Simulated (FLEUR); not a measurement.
The system is LiBr.

```
Br Li
1.0
     0.00000    2.75065    2.75065
     2.75065    0.00000    2.75065
     2.75065    2.75065    0.00000
Br Li
1 1
Direct
  0.50000 0.50000 0.50000
  0.00000 0.00000 0.00000
```

| Item | Value |
| --- | --- |
| Program | FLEUR MaX-R8.1 (later development tree) |
| Task | single point |
| Functional | PBE |
| Potentials or basis | all-electron |
| Basis | FLAPW |
| Kmax | 3.8 1/bohr |
| k mesh | 8 × 8 × 8 |
| Occupations | fermi-dirac, width 0.05 eV |
| Spin | no spin polarisation |
| Gmax | 11.8 1/bohr |
| Muffin-tin radii | Br 2.65, Li 2.02 bohr |
| lmax | Br 11, Li 8 |
| Local orbitals a species | Br 5, Li 3 |
| Max iterations | 60 |
| Mixing factor | 0.05 |
| Mixer | Anderson |
| Mixer history | 15 |
| Density convergence | 1e-05 me/bohr^3 |

On this cell: largest force zero by symmetry; band gap on the k mesh 4.94 eV, direct.

The same run follows on a disturbed copy (atoms moved at random, drawn with an rms of 0.05 Å):

```xyz
2
Lattice="0.0000 2.7506 2.7506 2.7506 0.0000 2.7506 2.7506 2.7506 0.0000" Properties=species:S:1:pos:R:3 pbc="T T T"
Br    2.8055    2.7223    2.7286
Li   -0.0218    0.0482    0.0323
```

What does the disturbed cell give?

The energy moves by +1.8 meV/atom; largest force 0.061 eV/Å; band gap on the k mesh 4.93 eV, direct.

Forces on the atoms (eV/Å):
```
Br  -0.038  0.038  0.026
Li   0.039 -0.039 -0.027
```

Time and hardware: of two timed runs behind this (PBE single point; inputs of 2 atoms), the shorter needed 37 s of wall time and the longer 13 min, on one thread of Arm Neoverse V1. Launch command: `inpgen -f crystal.txt -profile fastHighL; fleur_MPI`. The hosts were shared with other jobs.
